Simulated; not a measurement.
Input and command of a calculation (plane waves; scalar-relativistic PAW potentials unless the input names others):

```yaml
crystal:
  lattice:
    - [6.2188310381, 0.0, 0.0]
    - [0.0, 4.97878456, 0.0]
    - [0.0, 0.0, 25.2832766044]
  atoms:
    - { symbol: Al, position: [0.5, 0.9984424904, 0.3361906027] }
    - { symbol: Al, position: [0.0, 0.9984424904, 0.3361906027] }
    - { symbol: "N", position: [0.5, 0.6165575096, 0.3361906027] }
    - { symbol: "N", position: [0.0, 0.6165575096, 0.3361906027] }
    - { symbol: Al, position: [0.75, 0.4984424904, 0.3716927632] }
    - { symbol: Al, position: [0.25, 0.4984424904, 0.3716927632] }
    - { symbol: "N", position: [0.75, 0.1165575096, 0.3716927632] }
    - { symbol: "N", position: [0.25, 0.1165575096, 0.3716927632] }
    - { symbol: Al, position: [0.75, 0.9984424904, 0.4426970842] }
    - { symbol: Al, position: [0.25, 0.9984424904, 0.4426970842] }
    - { symbol: "N", position: [0.75, 0.6165575096, 0.4426970842] }
    - { symbol: "N", position: [0.25, 0.6165575096, 0.4426970842] }
    - { symbol: Al, position: [-0.0019208705, 0.4991138014, 0.4773651477] }
    - { symbol: Al, position: [0.5019208705, 0.4991138014, 0.4773651477] }
    - { symbol: "N", position: [-0.0004882076, 0.1175728535, 0.4772320459] }
    - { symbol: "N", position: [0.5004882076, 0.1175728535, 0.4772320459] }
    - { symbol: Al, position: [0.0042774945, 1.0036434717, 0.5493983365] }
    - { symbol: Al, position: [0.4957225055, 1.0036434717, 0.5493983365] }
    - { symbol: "N", position: [-0.0027746523, 0.6215746466, 0.5500019273] }
    - { symbol: "N", position: [0.5027746523, 0.6215746466, 0.5500019273] }
    - { symbol: Al, position: [0.25, 0.4786007606, 0.5754207036] }
    - { symbol: Al, position: [0.75, 0.5005796958, 0.5877432627] }
    - { symbol: "N", position: [0.25, 0.1218945505, 0.5827804652] }
    - { symbol: "N", position: [0.75, 0.1224820088, 0.5822936792] }
    - { symbol: Al, position: [0.75, -0.0004575056, 0.6535085428], spin: 1.0 }
basis:
  ecutwfc: 420
kpoints:
  mp_grid: { grid: [5, 6, 1] }
hamiltonian:
  xc: pbe
  dispersion: d3bj
scf:
  occupations: { method: gaussian, width: 0.05 }
  convergence: { dr2_threshold: 1.0e-20 }
  max_iter: 50
output:
  forces: true
  eigenvalues: true
magnetization:
  spin_polarized: true
efield:
  axis: 3
  dipole_correction: true
  ramp_width: 0.04
```

```bash
dft run input.yaml --threads 4 --pin off --max-ram 10240MiB --backend cpu --events-out ev --progress --plain --runs-dir out
```

Abridged log:
```
Basis set: ecut = 420 eV, 15353 PW (Γ), exchange–correlation on 90×72×360 points (8 copies of the dense FFT grid, shifted against one another)
Bands: 75, of which v1, the nominal top of the filled ones, is band 50 counted from 1 (49 counted from 0)
Symmetry: 2 space group operations
k-points: 12 of 30 (time reversal used)
SCF iter   1: F=—  HF=-11658.842773 eV  |F-HF|=—  |Δ(HF+E_count)|=         —  Δρ=5.31e-2 (↑5.31e-2 ↓5.29e-2) dr2=1.25e2  dr2_m=3.23e-2  M=0.367 μB ∫|m|=0.402 μB  β_m=0.30  ethr=3.10e-3  p= 0.000 e·Å  D=-9.90e-9 V/Å  ΔV_dip=0.00 eV  dr2_dipole=2.05e0  V_vac-E_F(+/−)=6.23/6.23 eV  ⟨swp⟩=8.8  Hψ=9857  notcnv=0  defer=121
efield: sawtooth ramp at fractional position 0.9748 (placed from the atoms, in the widest stretch of the axis that holds none; the zero of the levels goes with the place), width 0.0400; the density the first Hamiltonian is built on has a dipole p =  0.000 e·Å; the dipole correction subtracts the counter field D = -9.90e-9 V/Å, which shifts the + side's vacuum level by +0.00 eV against the − side's; the planar-averaged density in the ramp window peaks in size at 7.4e-8 e/Å³
spin=Collinear: LDOS preconditioning applied to the charge; magnetization (m = ρ↑ − ρ↓) channel mixes plain (no charge-response kernel on spin).
SCF iter   2: F=—  HF=-11630.784283 eV  |F-HF|=—  |Δ(HF+E_count)|=    2.81e1  Δρ=2.16e-2 (↑2.16e-2 ↓2.14e-2) dr2=2.82e1  dr2_m=1.90e-2  M=0.333 μB ∫|m|=0.361 μB  β_m=0.30  ethr=3.10e-3  p=-0.036 e·Å  D=-8.41e-3 V/Å  ΔV_dip=0.21 eV  dr2_dipole=5.28e-1  V_vac-E_F(+/−)=5.52/5.31 eV  ⟨swp⟩=4.4  Hψ=4489  notcnv=0  defer=472  κ⁻¹=1.0e0(r=1)
spin=Collinear: Resta preconditioning applied to the charge; magnetization (m = ρ↑ − ρ↓) channel mixes plain (no charge-response kernel on spin).
SCF iter   3: F=—  HF=-11624.138734 eV  |F-HF|=—  |Δ(HF+E_count)|=    6.65e0  Δρ=1.01e-2 (↑1.00e-2 ↓1.01e-2) dr2=2.62e0  dr2_m=2.31e-2  M=0.010 μB ∫|m|=0.133 μB  β_m=0.30  ethr=3.10e-3  p=0.097 e·Å  D=2.23e-2 V/Å  ΔV_dip=-0.56 eV  dr2_dipole=1.62e-1  V_vac-E_F(+/−)=4.18/4.75 eV  ⟨swp⟩=3.8  Hψ=3541  notcnv=0  defer=493  κ⁻¹=7.7e-2(r=2)
SCF iter   4: F=—  HF=-11623.740161 eV  |F-HF|=—  |Δ(HF+E_count)|=   3.99e-1  Δρ=6.07e-3 (↑5.97e-3 ↓6.07e-3) dr2=1.91e0  dr2_m=6.24e-3  M=0.319 μB ∫|m|=0.335 μB  β_m=0.30  ethr=2.65e-3  p=-0.125 e·Å  D=-2.88e-2 V/Å  ΔV_dip=0.73 eV  dr2_dipole=5.99e-1  V_vac-E_F(+/−)=4.37/3.64 eV  ⟨swp⟩=2.1  Hψ=2199  notcnv=0  defer=504  κ⁻¹=6.5e-2(r=3)
SCF iter   5: F=—  HF=-11623.658241 eV  |F-HF|=—  |Δ(HF+E_count)|=   8.19e-2  Δρ=4.81e-3 (↑4.71e-3 ↓4.81e-3) dr2=5.87e-1  dr2_m=9.47e-3  M=0.000 μB ∫|m|=0.088 μB  β_m=0.30  ethr=1.93e-3  p=0.026 e·Å  D=5.95e-3 V/Å  ΔV_dip=-0.15 eV  dr2_dipole=1.05e-1  V_vac-E_F(+/−)=4.03/4.18 eV  ⟨swp⟩=2.9  Hψ=2159  notcnv=0  defer=484  κ⁻¹=2.0e-3(r=4)
SCF iter   6: F=—  HF=-11623.593047 eV  |F-HF|=—  |Δ(HF+E_count)|=   6.52e-2  Δρ=1.34e-3 (↑1.17e-3 ↓1.34e-3) dr2=6.54e-2  dr2_m=4.63e-3  M=0.009 μB ∫|m|=0.067 μB  β_m=0.30  ethr=5.93e-4  p=-0.105 e·Å  D=-2.44e-2 V/Å  ΔV_dip=0.62 eV  dr2_dipole=1.69e-2  V_vac-E_F(+/−)=4.22/3.60 eV  ⟨swp⟩=3.0  Hψ=2899  notcnv=0  defer=495  κ⁻¹=1.6e-4(r=5)
SCF iter   7: F=—  HF=-11623.596255 eV  |F-HF|=—  |Δ(HF+E_count)|=   3.21e-3  Δρ=7.24e-4 (↑7.24e-4 ↓7.18e-4) dr2=8.41e-3  dr2_m=1.77e-3  M=0.051 μB ∫|m|=0.069 μB  β_m=1.00  ethr=6.61e-5  p=-0.132 e·Å  D=-3.04e-2 V/Å  ΔV_dip=0.77 eV  dr2_dipole=2.13e-4  V_vac-E_F(+/−)=4.28/3.52 eV  ⟨swp⟩=1.9  Hψ=2106  notcnv=0  defer=499  κ⁻¹=1.1e-4(r=6)
SCF iter   8: F=—  HF=-11623.604812 eV  |F-HF|=—  |Δ(HF+E_count)|=   8.56e-3  Δρ=2.95e-4 (↑2.90e-4 ↓2.95e-4) dr2=2.00e-3  dr2_m=1.05e-4  M=0.033 μB ∫|m|=0.038 μB  β_m=0.30  ethr=8.49e-6  p=-0.139 e·Å  D=-3.21e-2 V/Å  ΔV_dip=0.81 eV  dr2_dipole=1.01e-4  V_vac-E_F(+/−)=4.32/3.51 eV  ⟨swp⟩=2.5  Hψ=2515  notcnv=0  defer=496  κ⁻¹=1.4e-5(r=7)
   ...
SCF iter  35: F=—  HF=-11623.606015 eV  |F-HF|=—  |Δ(HF+E_count)|=  1.27e-11  Δρ=5.34e-12 (↑4.98e-12 ↓5.34e-12) dr2=3.62e-19  dr2_m=8.68e-20  M= 0.000 μB ∫|m|=0.000 μB  β_m=1.20  ethr=9.19e-19 (applied; sched 1.00e-12) p=-0.144 e·Å  D=-3.33e-2 V/Å  ΔV_dip=0.84 eV  dr2_dipole=1.59e-22  V_vac-E_F(+/−)=4.32/3.48 eV  ⟨swp⟩=1.8  Hψ=1350  notcnv=0  defer=498  κ⁻¹=2.6e-8(r=8)
SCF iter  36: F=—  HF=-11623.606015 eV  |F-HF|=—  |Δ(HF+E_count)|=  7.28e-12  Δρ=2.35e-12 (↑2.35e-12 ↓2.27e-12) dr2=5.66e-20  dr2_m=1.76e-20  M= 0.000 μB ∫|m|=0.000 μB  β_m=1.20  ethr=9.19e-19 (applied; sched 1.00e-12) p=-0.144 e·Å  D=-3.33e-2 V/Å  ΔV_dip=0.84 eV  dr2_dipole=1.51e-21  V_vac-E_F(+/−)=4.32/3.48 eV  ⟨swp⟩=1.0  Hψ=1302  notcnv=0  defer=498  κ⁻¹=8.5e-7(r=8)
SCF iter  37: F=—  HF=-11623.606015 eV  |F-HF|=—  |Δ(HF+E_count)|=  5.46e-12  Δρ=1.21e-12 (↑1.19e-12 ↓1.21e-12) dr2=1.90e-20  dr2_m=3.13e-21  M= 0.000 μB ∫|m|=0.000 μB  β_m=1.20  ethr=9.19e-19 (applied; sched 1.00e-12) p=-0.144 e·Å  D=-3.33e-2 V/Å  ΔV_dip=0.84 eV  dr2_dipole=5.78e-23  V_vac-E_F(+/−)=4.32/3.48 eV  ⟨swp⟩=1.0  Hψ=1302  notcnv=0  defer=498  κ⁻¹=2.9e-6(r=8)
SCF iter  38: F=—  HF=-11623.606015 eV  |F-HF|=—  |Δ(HF+E_count)|=  9.09e-12  Δρ=6.19e-13 (↑6.19e-13 ↓5.93e-13) dr2=5.53e-21  dr2_m=1.18e-21  M= 0.000 μB ∫|m|=0.000 μB  β_m=1.20  ethr=1.00e-12  p=-0.144 e·Å  D=-3.33e-2 V/Å  ΔV_dip=0.84 eV  dr2_dipole=4.84e-22  V_vac-E_F(+/−)=4.32/3.48 eV  ⟨swp⟩=30.5  Hψ=14546  notcnv=0  κ⁻¹=6.9e-6(r=8)
SCF iter  39: F=—  HF=-11623.606015 eV  |F-HF|=—  |Δ(HF+E_count)|=  2.55e-11  Δρ=2.86e-13 (↑2.76e-13 ↓2.86e-13) dr2=1.58e-21  dr2_m=1.99e-22  M= 0.000 μB ∫|m|=0.000 μB  β_m=1.20  ethr=1.00e-12  p=-0.144 e·Å  D=-3.33e-2 V/Å  ΔV_dip=0.84 eV  dr2_dipole=4.42e-23  V_vac-E_F(+/−)=4.32/3.48 eV  ⟨swp⟩=1.0  Hψ=1896  notcnv=0  κ⁻¹=2.0e-5(r=8)
SCF iter  40: F=—  HF=-11623.606015 eV  |F-HF|=—  |Δ(HF+E_count)|=  9.09e-12  Δρ=1.16e-13 (↑1.14e-13 ↓1.16e-13) dr2=4.31e-22  dr2_m=5.92e-23  M= 0.000 μB ∫|m|=0.000 μB  β_m=1.20  ethr=1.00e-12  p=-0.144 e·Å  D=-3.33e-2 V/Å  ΔV_dip=0.84 eV  dr2_dipole=1.67e-22  V_vac-E_F(+/−)=4.32/3.48 eV  ⟨swp⟩=1.0  Hψ=1896  notcnv=0  κ⁻¹=5.0e-5(r=8)
SCF iter  41: F=—  HF=-11623.606015 eV  |F-HF|=—  |Δ(HF+E_count)|=  2.36e-11  Δρ=9.44e-14 (↑9.44e-14 ↓8.37e-14) dr2=1.25e-22  dr2_m=3.98e-23  M= 0.000 μB ∫|m|=0.000 μB  β_m=1.20  ethr=1.00e-12  p=-0.144 e·Å  D=-3.33e-2 V/Å  ΔV_dip=0.84 eV  dr2_dipole=1.16e-23  V_vac-E_F(+/−)=4.32/3.48 eV  ⟨swp⟩=1.0  Hψ=1896  notcnv=0  κ⁻¹=2.0e-5(r=8)
SCF iter  42: F=-11623.606015 eV  HF=-11623.606015 eV  |F-HF|=1.09e-11  |Δ(HF+E_count)|=  1.09e-11  Δρ=4.13e-14 (↑3.55e-14 ↓4.13e-14) dr2=2.95e-23  dr2_m=5.97e-24  M= 0.000 μB ∫|m|=0.000 μB  ethr=1.00e-12  p=-0.144 e·Å  D=-3.33e-2 V/Å  ΔV_dip=0.84 eV  dr2_dipole=4.66e-24  V_vac-E_F(+/−)=4.32/3.48 eV  ⟨swp⟩=1.0  Hψ=1896  notcnv=0
SCF 1 converged in 42 iterations: F = -11623.606015 eV  dr2 = 2.95e-23
this state was not tested for a lower state beside it, because the mixer in use, unlike msr1, does not test its closes by its own steps (another_mixer; see scf.mixing.algorithm and scf.lower_state_search)
SCF converged after 42 iterations
Magnetization:  0.0000 μB (49.5000 up, 49.5000 down)
Absolute magnetization: 0.0000 μB (∫|ρ↑−ρ↓|, with the PAW one-centre terms)
Spin contamination: 0.0000 ħ² per cell (⟨S²⟩ above its minimum at these occupations)
Per-site moments (μB) at R_I (Å): [(0.0, 0.77924809), (0.0, 0.77924809), (0.0, 0.77924809), (0.0, 0.77924809), (0.0, 0.77924809), (0.0, 0.77924809), (0.0, 0.77924809), (0.0, 0.77924809), (0.0, 0.77412576), (0.0, 0.77619803), (0.0, 0.77064803), (0.0, 0.77880605), (0.0, 0.77064803), (0.0, 0.77064803), (0.0, 0.77412576), (0.0, 0.77412576), (0.0, 0.75995051), (0.0, 0.75995051), (0.0, 0.75958295), (0.0, 0.75958295), (0.0, 0.73659510), (0.0, 0.77859481), (0.0, 0.73659510), (0.0, 0.77637068), (0.0, 0.78446785)]
Free energy (F): -11623.606015 eV
Harris-Foulkes:  -11623.606015 eV  (|F-HF|=1.09e-11)
Internal energy: -11623.602748 eV  (E = F + TS)
E sigma→0 (E₀):  -11623.604381 eV
Entropy (-TS):   -0.003267 eV (-0.131 meV/atom)
Fermi energy:    0.647711 eV
Dipole field:    D = -0.033347 V/Å  (p = -0.144264 e·Å, saw-weighted, corrected)
Work function:   Φ+ = 4.3238 eV   Φ− = 3.4807 eV
Levels:          The Fermi level and band energies are counted from a zero that moves with the ramp; work functions are not
  E_disp       = -5.101525  (pairwise vdW)
--- Forces (eV/Å), atoms counted from 1 ---
  atom   1  Al     0.00010754    -1.80719025     1.78127460
  atom   2  Al    -0.00010754    -1.80719025     1.78127460
  atom   3  N     -0.00133861     0.78511166     0.38496333
  atom   4  N      0.00133861     0.78511166     0.38496333
  atom   5  Al     0.00000000     1.03457186    -1.74382148
  atom   6  Al     0.00000000     1.02235989    -1.73134759
  atom   7  N      0.00000000     0.31940652    -1.15271987
  atom   8  N      0.00000000     0.32128791    -1.14383259
  atom   9  Al     0.00000000    -0.37646467     0.08250097
  atom  10  Al     0.00000000    -0.32156419     0.07594824
  atom  11  N      0.00000000     0.07591361     0.51060588
  atom  12  N      0.00000000    -0.02712715     0.78283635
  atom  13  Al    -0.00029539     0.00362268    -0.00166303
  atom  14  Al     0.00029539     0.00362268    -0.00166303
  atom  15  N      0.00413086    -0.00365738    -0.00293035
  atom  16  N     -0.00413086    -0.00365738    -0.00293035
  atom  17  Al    -0.00193194    -0.00716701     0.00258904
  atom  18  Al     0.00193194    -0.00716701     0.00258904
  atom  19  N     -0.00439317     0.00296045     0.00124945
  atom  20  N      0.00439317     0.00296045     0.00124945
  atom  21  Al     0.00000000     0.00539278    -0.00247503
  atom  22  Al     0.00000000    -0.02852515    -0.01855240
  atom  23  N      0.00000000    -0.01515791     0.01253591
  atom  24  N      0.00000000     0.01829908     0.00401632
  atom  25  Al     0.00000000     0.02443571    -0.00667833
```

One setting here is needlessly strict: a threshold far tighter than needed (scf.convergence.dr2_threshold: not typed → 1e-20). It leaves the result as it was and can only cost iterations: the run converged in 42 SCF iterations with an energy at zero smearing within 0.01 meV/atom of the reference's, largest force 2.537 eV/Å, no gap on the mesh. A reference run on usual settings, whose relaxation ended at this geometry, converged, and the end of its own relaxation has largest force 2.537 eV/Å (on an atom or along a direction that it held fixed), no gap on the mesh.

The run took 68 s on 4 threads of Intel(R) Xeon(R) 6975P-C (Granite Rapids), with other jobs on the host, peak memory 2.1 GiB.